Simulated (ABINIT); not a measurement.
# AlAs (F-43m) in ABINIT: a series of runs

The runs below take AlAs through single point, relaxation of cell and atoms, with PBE, PBEsol, LDA.

All numbers are computed with ABINIT 10.8.3 (patched build); they aren't measurements. Logs are shortened: lines on timing, memory, paths and dates and some standing lists are left out, and cuts for length are marked. The log counts tension as positive stress, the text compression.

### 1 The structure

The structure is cubic, space group F-43m (No. 216). Conventional cell: a = 5.661 Å, b = 5.661 Å, c = 5.661 Å, α = 90.00°, β = 90.00°, γ = 90.00°. As (site symmetry -43m) has 4 Al at 2.45 Å as nearest neighbours. Al (site symmetry -43m) is surrounded by 4 As at 2.45 Å.

### 2 Single point, PBE, spin-orbit coupling, no magnetisation

run.abi reads:

```
# Pseudopotentials
pp_dirpath "./"
pseudos "As.GGA_PBE-JTH.xml, Al.GGA_PBE-JTH.xml"

# Structure
acell 3*1.0
rprim
     0.0000000000     5.3486808231     5.3486808231
     5.3486808231     0.0000000000     5.3486808231
     5.3486808231     5.3486808231     0.0000000000
ntypat 2
znucl 33 13
natom 2
typat 1 2
xred
     0.7500000000     0.7500000000     0.7500000000
     0.0000000000     0.0000000000     0.0000000000

# Plane-wave basis
ecut 13.0
pawecutdg 26.0

# k points
kptopt 4
ngkpt 6 6 6
nshiftk 1
shiftk 0.0 0.0 0.0

# Exchange and correlation
ixc 11

# Bands and occupations
nband 26
occopt 3
tsmear 0.05 eV

# Spin
nspinor 2
nspden 1
pawspnorb 1

# SCF cycle
nstep 100
tolvrs 1.0e-9

# Output
iomode 3
prtwf 0
prtden 0
prteig 0
prtebands 0
enunit 2
```

Potentials or basis: JTH PAW PBE v2.0.

Command:

```console
abinit run.abi > log 2>&1
```

run.abo:

```text
.Version 10.8.3 of ABINIT
 Symmetries : space group F2 3 (#196); Bravais cF (face-center cubic)
================================================================================
 Values of the parameters that define the memory need of the present run
     intxc =       0    ionmov =       0      iscf =      17    lmnmax =      18
     lnmax =       6     mgfft =      27  mpssoang =       3    mqgrid =    3001
     natom =       2  nloc_mem =       2    nspden =       1   nspinor =       2
    nsppol =       1      nsym =      12    n1xccc =       1    ntypat =       2
    occopt =       3   xclevel =       2
       mpw =         701          nfft =       19683          nkpt =          25
 PAW method is used; the additional fine FFT grid is defined by:
   mgfftf=        36    nfftf =     46656
================================================================================
================================================================================

--------------------------------------------------------------------------------
------------- Echo of variables that govern the present computation ------------
--------------------------------------------------------------------------------
 -outvars: echo values of preprocessed input variables --------
            acell      1.0000000000E+00  1.0000000000E+00  1.0000000000E+00 Bohr
              amu      7.49215900E+01  2.69815390E+01
             ecut      1.30000000E+01 Hartree
           enunit           2
              ixc          11
           kptopt           4
         kptrlatt        6    0    0      0    6    0      0    0    6
          kptrlen      4.53850618E+01
            natom           2
            nband          26
            ngfft          27      27      27
          ngfftdg          36      36      36
             nkpt          25
          nspinor           2
            nstep         100
             nsym          12
           ntypat           2
           occopt           3
        pawcpxocc           2
        pawecutdg      2.60000000E+01 Hartree
        pawspnorb           1
         pawxcdev           0
           prtden           0
        prtebands           0
           prteig           0
            prtwf           0
            rprim      0.0000000000E+00  5.3486808231E+00  5.3486808231E+00
                       5.3486808231E+00  0.0000000000E+00  5.3486808231E+00
                       5.3486808231E+00  5.3486808231E+00  0.0000000000E+00
          spgroup         196
           tolvrs      1.00000000E-09
           tsmear      1.83746611E-03 Hartree
            typat      1  2
           useylm           1
           xangst      4.2455999971E+00  4.2455999971E+00  4.2455999971E+00
                       0.0000000000E+00  0.0000000000E+00  0.0000000000E+00
            xcart      8.0230212346E+00  8.0230212346E+00  8.0230212346E+00
                       0.0000000000E+00  0.0000000000E+00  0.0000000000E+00
             xred      7.5000000000E-01  7.5000000000E-01  7.5000000000E-01
                       0.0000000000E+00  0.0000000000E+00  0.0000000000E+00
            znucl       33.00000   13.00000

================================================================================

 chkinp: Checking input parameters for consistency.

================================================================================
== DATASET  1 ==================================================================

--- !DatasetInfo
iteration_state: {dtset: 1, }
dimensions: {natom: 2, nkpt: 25, mband: 26, nsppol: 1, nspinor: 2, nspden: 1, mpw: 701, }
cutoff_energies: {ecut:  13.0, pawecutdg:  26.0, }
electrons: {nelect:   1.80000000E+01, charge:   0.00000000E+00, occopt:   3.00000000E+00, tsmear:   1.83746611E-03, }
meta: {optdriver: 0, ionmov: 0, optcell: 0, iscf: 17, paral_kgb: 0, }
...

 Exchange-correlation functional for the present dataset will be:
  GGA: Perdew-Burke-Ernzerhof functional - ixc=11
  J.P.Perdew, K.Burke, M.Ernzerhof, PRL 77, 3865 (1996)

 Real(R)+Recip(G) space primitive vectors, cartesian coordinates (Bohr,Bohr^-1):
 R(1)=  0.0000000  5.3486808  5.3486808  G(1)= -0.0934810  0.0934810  0.0934810
 R(2)=  5.3486808  0.0000000  5.3486808  G(2)=  0.0934810 -0.0934810  0.0934810
 R(3)=  5.3486808  5.3486808  0.0000000  G(3)=  0.0934810  0.0934810 -0.0934810
 Unit cell volume ucvol=  3.0603426E+02 bohr^3
 Angles (23,13,12)=  6.00000000E+01  6.00000000E+01  6.00000000E+01 degrees

 Coarse grid specifications (used for wave-functions):

 getcut: wavevector=  0.0000  0.0000  0.0000  ngfft=  27  27  27
         ecut(hartree)=     13.000   => boxcut(ratio)=   2.12088

 Fine grid specifications (used for densities):

 getcut: wavevector=  0.0000  0.0000  0.0000  ngfft=  36  36  36
[... 57 lines left out ...]
lattice_lengths: [   7.56418,    7.56418,    7.56418, ]
lattice_angles: [ 60.000,  60.000,  60.000, ] # degrees, (23, 13, 12)
lattice_volume:   3.0603426E+02
convergence: {deltae: -1.148E-11, res2:  1.093E-10, residm:  2.293E-06, diffor: null, }
etotal    :  -1.16010075E+02
entropy   :   0.00000000E+00
fermie    :   1.98113372E-01
cartesian_stress_tensor: # hartree/bohr^3
- [ -8.68319665E-05,   0.00000000E+00,   0.00000000E+00, ]
- [  0.00000000E+00,  -8.68319665E-05,   0.00000000E+00, ]
- [  0.00000000E+00,   0.00000000E+00,  -8.68319665E-05, ]
pressure_GPa:   2.5547E+00
xred      :
- [  7.5000E-01,   7.5000E-01,   7.5000E-01, As]
- [  0.0000E+00,   0.0000E+00,   0.0000E+00, Al]
cartesian_forces: # hartree/bohr
- [  1.57319470E-30,   1.57319470E-30,  -4.71958410E-30, ]
- [ -1.57319470E-30,  -1.57319470E-30,   4.71958410E-30, ]
force_length_stats: {min:   5.21769654E-30, max:   5.21769654E-30, mean:   5.21769654E-30, }
...

 Integrated electronic density in atomic spheres:
 ------------------------------------------------
 Atom  Sphere_radius  Integrated_density
    1        2.10392         12.78410536
    2        1.90363          0.74817293

================================================================================

 ----iterations are completed or convergence reached----

 Mean square residual over all n,k,spin=   67.553E-10; max=  22.932E-07
 reduced coordinates (array xred) for    2 atoms
       0.750000000000      0.750000000000      0.750000000000
       0.000000000000      0.000000000000      0.000000000000
 rms dE/dt=  2.3800E-29; max dE/dt=  3.3658E-29; dE/dt below (all hartree)
    1       0.000000000000      0.000000000000     -0.000000000000
    2       0.000000000000      0.000000000000      0.000000000000

 cartesian coordinates (angstrom) at end:
    1      4.24559999708737     4.24559999708737     4.24559999708737
    2      0.00000000000000     0.00000000000000     0.00000000000000

 cartesian forces (hartree/bohr) at end:
    1      0.00000000000000     0.00000000000000    -0.00000000000000
    2     -0.00000000000000    -0.00000000000000     0.00000000000000
 frms,max,avg= 3.0124385E-30 4.7195841E-30   0.000E+00  0.000E+00  0.000E+00 h/b

 cartesian forces (eV/Angstrom) at end:
    1      0.00000000000000     0.00000000000000    -0.00000000000000
    2     -0.00000000000000    -0.00000000000000     0.00000000000000
 frms,max,avg= 1.5490582E-28 2.4269077E-28   0.000E+00  0.000E+00  0.000E+00 e/A
 length scales=  1.000000000000  1.000000000000  1.000000000000 bohr
              =  0.529177210544  0.529177210544  0.529177210544 angstroms
 Fermi (or HOMO) energy (hartree) =   0.19811   Average Vxc (hartree)=  -0.32511
 Eigenvalues (hartree) for nkpt=  25  k points:
 kpt#   1, nband= 26, wtk=  0.00463, kpt=  0.0000  0.0000  0.0000 (reduced coord)
  -1.10867   -1.10867   -1.10867   -1.10867   -1.08211   -1.08211   -1.08191   -1.08191
  -1.08191   -1.08191   -0.26602   -0.26602    0.16299    0.16299    0.17385    0.17385
   0.17385    0.17385    0.24524    0.24524    0.32708    0.32708    0.32829    0.32829
   0.32829    0.32829
      occupation numbers for kpt#   1
   1.00000    1.00000    1.00000    1.00000    1.00000    1.00000    1.00000    1.00000
   1.00000    1.00000    1.00000    1.00000    1.00000    1.00000    1.00000    1.00000
   1.00000    1.00000    0.00000    0.00000    0.00000    0.00000    0.00000    0.00000
   0.00000    0.00000
 prteigrs : prtvol=0 or 1, do not print more k-points.

 Fermi (or HOMO) energy (eV) =   5.39094   Average Vxc (eV)=  -8.84683
 Eigenvalues (   eV  ) for nkpt=  25  k points:
 kpt#   1, nband= 26, wtk=  0.00463, kpt=  0.0000  0.0000  0.0000 (reduced coord)
 -30.16840  -30.16840  -30.16840  -30.16840  -29.44576  -29.44576  -29.44019  -29.44019
 -29.44019  -29.44019   -7.23871   -7.23871    4.43529    4.43529    4.73083    4.73083
   4.73083    4.73083    6.67338    6.67338    8.90036    8.90036    8.93316    8.93316
   8.93316    8.93316
 prteigrs : prtvol=0 or 1, do not print more k-points.

--- !EnergyTerms
iteration_state     : {dtset: 1, }
comment             : Components of total free energy in Hartree
kinetic             :  4.78763174562512E+00
hartree             :  4.03239771898886E+01
xc                  : -3.21693316723347E+00
Ewald energy        : -5.35193630221850E+01
psp_core            :  1.16356958962569E+00
local_psp           : -1.04404186660758E+02
PAW spherical_terms : -1.14477356559565E+00
internal            : -1.16010077890633E+02
'-kT*entropy'       : -1.85503370453907E-09
total_energy        : -1.16010077892488E+02
total_energy_eV     : -3.15679503795883E+03
...

--- !EnergyTermsDC
iteration_state     : {dtset: 1, }
comment             : '"Double-counting" decomposition of free energy'
band_energy         : -1.09366594253208E+01
Ewald energy        : -5.35193630221850E+01
psp_core            :  1.16356958962569E+00
xc_dc               : -3.96670706228756E+01
PAW spherical_terms : -1.30505516173168E+01
internal            : -1.16010075098073E+02
'-kT*entropy'       : -1.85503370453907E-09
total_energy_dc     : -1.16010075099928E+02
total_energy_dc_eV  : -3.15679496196939E+03
...

--- !EnergyTermsWithPAWCore
iteration_state     : {dtset: 1, }
comment             : 'Components of total free energy, including PAW core contributions'
Total energy        : -2.50383537073905E+03
Total energy DC     : -2.50383536794649E+03
Total energy (eV)   : -6.81328313695292E+04
Total energy DC (eV): -6.81328312935398E+04
...

 Cartesian components of stress tensor (hartree/bohr^3)
  sigma(1 1)= -8.68319665E-05  sigma(3 2)=  0.00000000E+00
  sigma(2 2)= -8.68319665E-05  sigma(3 1)=  0.00000000E+00
  sigma(3 3)= -8.68319665E-05  sigma(2 1)=  0.00000000E+00

-Cartesian components of stress tensor (GPa)         [Pressure=  2.5547E+00 GPa]
- sigma(1 1)= -2.55468466E+00  sigma(3 2)=  0.00000000E+00
- sigma(2 2)= -2.55468466E+00  sigma(3 1)=  0.00000000E+00
- sigma(3 3)= -2.55468466E+00  sigma(2 1)=  0.00000000E+00

== END DATASET(S) ==============================================================
================================================================================

 -outvars: echo values of variables after computation  --------
            acell      1.0000000000E+00  1.0000000000E+00  1.0000000000E+00 Bohr
           etotal     -1.1601007510E+02
            fcart      1.5731946999E-30  1.5731946999E-30 -4.7195840997E-30
                      -1.5731946999E-30 -1.5731946999E-30  4.7195840997E-30
            rprim      0.0000000000E+00  5.3486808231E+00  5.3486808231E+00
                       5.3486808231E+00  0.0000000000E+00  5.3486808231E+00
                       5.3486808231E+00  5.3486808231E+00  0.0000000000E+00
           strten     -8.6831966538E-05 -8.6831966538E-05 -8.6831966538E-05
                       0.0000000000E+00  0.0000000000E+00  0.0000000000E+00
           xangst      4.2455999971E+00  4.2455999971E+00  4.2455999971E+00
                       0.0000000000E+00  0.0000000000E+00  0.0000000000E+00
             xred      7.5000000000E-01  7.5000000000E-01  7.5000000000E-01
                       0.0000000000E+00  0.0000000000E+00  0.0000000000E+00
 Calculation completed.
```

Run time: 34 s. Hardware: 1 thread of Arm Neoverse V1, shared host; peak memory 0.1 GiB.

What came out:

| Item | Value |
| --- | --- |
| Free energy | -3156.7950 eV |
| Pressure | 2.6 GPa |
| Band gap on the k mesh | 1.34 eV, indirect (least direct gap 1.94 eV) |
| Valence electrons inside the program's atomic spheres | As 12.78; Al 0.75 |

Levels at points of the mesh, in eV from the valence-band top:
```tsv
k point	band 15	band 16	band 17	band 18	band 19	band 20	band 21	band 22
(0.00, 0.00, 0.00)	0.00	0.00	0.00	0.00	1.94	1.94	4.17	4.17
(0.50, 0.00, 0.00)	-1.01	-1.01	-0.84	-0.84	2.04	2.04	4.58	4.58
(0.50, 0.50, 0.00)	-2.34	-2.34	-2.21	-2.21	1.34	1.34	2.20	2.20
```

### 3 Single point, PBE

run.abi reads:

```
# Pseudopotentials
pp_dirpath "./"
pseudos "As.upf, Al.upf"

# Structure
acell 4.0027900669 4.0027900669 4.0027900669 Angstrom
rprim
     0.0000000000     0.7071067812     0.7071067812
     0.7071067812     0.0000000000     0.7071067812
     0.7071067812     0.7071067812     0.0000000000
ntypat 2
znucl 33 13
natom 2
typat 1 2
xred
     0.7500000000     0.7500000000     0.7500000000
     0.0000000000     0.0000000000     0.0000000000

# Plane-wave basis
ecut 1034.032677 eV

# k points
kptopt 1
ngkpt 6 6 6
nshiftk 1
shiftk 0.0 0.0 0.0

# Exchange and correlation
ixc 11

# Bands and occupations
nband 13
occopt 3
tsmear 0.00183747

# SCF cycle
nstep 100
tolvrs 1.0e-10

# Output
iomode 3
prtwf 0
prtden 0
prteig 0
prtebands 0
enunit 2
```

Potentials or basis: PseudoDojo NC SR PBE v0.4.1 standard.

Command:

```console
abinit run.abi > log 2>&1
```

run.abo:

```text
.Version 10.8.3 of ABINIT
 Symmetries : space group F-4 3 m (#216); Bravais cF (face-center cubic)
================================================================================
 Values of the parameters that define the memory need of the present run
     intxc =       0    ionmov =       0      iscf =       7    lmnmax =       6
     lnmax =       6     mgfft =      45  mpssoang =       3    mqgrid =    3001
     natom =       2  nloc_mem =       1    nspden =       1   nspinor =       1
    nsppol =       1      nsym =      24    n1xccc =    2501    ntypat =       2
    occopt =       3   xclevel =       2
       mpw =        3455          nfft =       91125          nkpt =          16
================================================================================
================================================================================

--------------------------------------------------------------------------------
------------- Echo of variables that govern the present computation ------------
[... 207 lines left out ...]
- sigma(3 3)= -1.73909808E+00  sigma(2 1)=  0.00000000E+00

== END DATASET(S) ==============================================================
================================================================================

 -outvars: echo values of variables after computation  --------
            acell      7.5641769659E+00  7.5641769659E+00  7.5641769659E+00 Bohr
           etotal     -1.0841906647E+02
            fcart     -0.0000000000E+00 -0.0000000000E+00 -0.0000000000E+00
                      -0.0000000000E+00 -0.0000000000E+00 -0.0000000000E+00
            rprim      0.0000000000E+00  7.0710678120E-01  7.0710678120E-01
                       7.0710678120E-01  0.0000000000E+00  7.0710678120E-01
                       7.0710678120E-01  7.0710678120E-01  0.0000000000E+00
           strten     -5.9110742410E-05 -5.9110742410E-05 -5.9110742410E-05
                       0.0000000000E+00  0.0000000000E+00  0.0000000000E+00
           xangst      4.2456000000E+00  4.2456000000E+00  4.2456000000E+00
                       0.0000000000E+00  0.0000000000E+00  0.0000000000E+00
             xred      7.5000000000E-01  7.5000000000E-01  7.5000000000E-01
                       0.0000000000E+00  0.0000000000E+00  0.0000000000E+00
 Calculation completed.
```

Run time: 29 s. Hardware: 1 thread of Arm Neoverse V1, shared host; peak memory 0.09 GiB.

What came out:

```yaml
Free_energy: -2950.2331 eV
Band_gap_on_the_k_mesh: 1.44 eV, indirect (least direct gap 2.04 eV)
Valence_electrons_inside_the_program's_atomic_spheres: As 12.43; Al 0.90
```

Levels at points of the mesh, in eV from the valence-band top:
```tsv
k point	band 6	band 7	band 8	band 9	band 10	band 11	band 12	band 13
(0.00, 0.00, 0.00)	-11.87	0.00	0.00	0.00	2.05	4.29	4.29	4.29
(0.50, 0.00, 0.00)	-10.45	-5.57	-0.82	-0.82	2.14	4.69	4.69	7.76
(0.50, 0.50, 0.00)	-9.90	-5.43	-2.17	-2.17	1.44	2.30	10.33	10.33
```

Caveat: the cutoff is too short for stress, so the log's stress isn't used. A k mesh can miss the band edges.

### 4 Relaxation of cell and atoms, PBEsol

run.abi reads:

```
# Pseudopotentials
pp_dirpath "./"
pseudos "As.GGA_PBE-JTH.xml, Al.GGA_PBE-JTH.xml"

# Structure
acell 7.5641769609 7.5641769609 7.5641769609
rprim
     0.0000000000     0.7071067812     0.7071067812
     0.7071067812     0.0000000000     0.7071067812
     0.7071067812     0.7071067812     0.0000000000
ntypat 2
znucl 33 13
natom 2
typat 1 2
chkprim 0
chksymtnons 0
tolsym 1.0e-6
xred
            3/4            3/4            3/4
            0.0            0.0            0.0

# Plane-wave basis
ecut 15.0
pawecutdg 30.0
ecutsm 0.5

# k points
kptopt 1
ngkpt 6 6 6
nshiftk 1
shiftk 0.0 0.0 0.0

# Exchange and correlation
ixc -116133

# Bands and occupations
nband 13
occopt 3
tsmear 0.05 eV

# SCF cycle
nstep 80
tolvrs 1.0e-10

# Output
iomode 3
prteig 0
prtebands 0
prtwf 0
prtden 0

# Relaxation
ionmov 2
optcell 2
ntime 50
tolmxf 2.0e-5
dilatmx 1.08
```

Potentials or basis: JTH PAW PBE v2.0.

Command:

```console
abinit run.abi > log 2>&1
```

Run time: 43 s. Hardware: 1 thread of Arm Neoverse V1, shared host; peak memory 0.1 GiB.

The run converged. Its results:

```
Free energy                            : -3155.9588 eV
Relaxed volume                         : 22.90 Å³/atom
Relaxed cell                           : a = 4.016 Å, b = 4.016 Å, c = 4.016 Å, α = 60.00°, β = 60.00°, γ = 60.00°
Space group after relaxing (to 0.05 Å) : F-43m (No. 216)
Energy gained by relaxing              : 0.5 meV/atom
Ionic steps                            : 4
Pressure after relaxing                : 0.0 GPa
Band gap on the k mesh                 : 1.33 eV, indirect (least direct gap 1.87 eV)
```

The path:
```tsv
step	energy change (eV)	largest force (eV/Å)	pressure (GPa)	volume (Å³)
1	0.0000	0.0000	0.72	45.35
2	-0.0004	0.0000	0.55	45.45
3	-0.0010	0.0000	0.01	45.79
4	-0.0010	0.0000	0.00	45.79
```

Final structure:
```xyz
2
Lattice="0.0000 2.8396 2.8396 2.8396 0.0000 2.8396 2.8396 2.8396 0.0000" Properties=species:S:1:pos:R:3 pbc="T T T"
As    4.2593    4.2593    4.2593
Al    0.0000    0.0000    0.0000
```

Caveat: the PAW data sets were made with another functional, which shifts forces and pressure a little.

(Part 1 of 2 ends here.)
